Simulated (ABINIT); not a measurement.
The system is PbI2.

```
Pb I
1.0
     4.55500    0.00000    0.00000
    -2.27750    3.94475    0.00000
     0.00000    0.00000    6.97700
Pb I
1 2
Direct
  0.00000 0.00000 0.00000
  0.66667 0.33333 0.73500
  0.33333 0.66667 0.26500
```

Program: ABINIT 10.8.3 (patched build). Alike in all runs: task band structure; no spin polarisation; cell as given; k mesh 7 × 7 × 4; smearing fermi-dirac 0.05 eV.

Order these runs on this cell by their band gap on the k mesh, lowest first.
A. level r2SCAN; potentials or basis JTH PAW PBE v2.0; cutoff (eV) 707; fine-grid cutoff 1306.15 eV
B. level TB-mBJ; potentials or basis JTH PAW LDA v2.0; cutoff (eV) 707; fine-grid cutoff 1306.15 eV
C. level PBE; potentials or basis JTH PAW PBE v2.0; cutoff (eV) 599; fine-grid cutoff 1197.3 eV

C (2.22 eV), A (2.62 eV), B (2.95 eV).

Caveats: spin-orbit coupling is left out, which as a rule narrows the gap of such compounds by several tenths of an eV; the constant c of TB-mBJ comes from the pseudo density here, which moves gaps by up to 0.3 eV between sets of potentials (some runs).

Wall time of the runs with 3 atoms in the input: PBE band structure, 68 s; r2SCAN band structure, 4.2 min; TB-mBJ band structure, 6.8 min. They ran on 4 MPI ranks of Arm Neoverse V2. Each time covers all that its run computed. The hosts were shared with other jobs, which can slow a run.
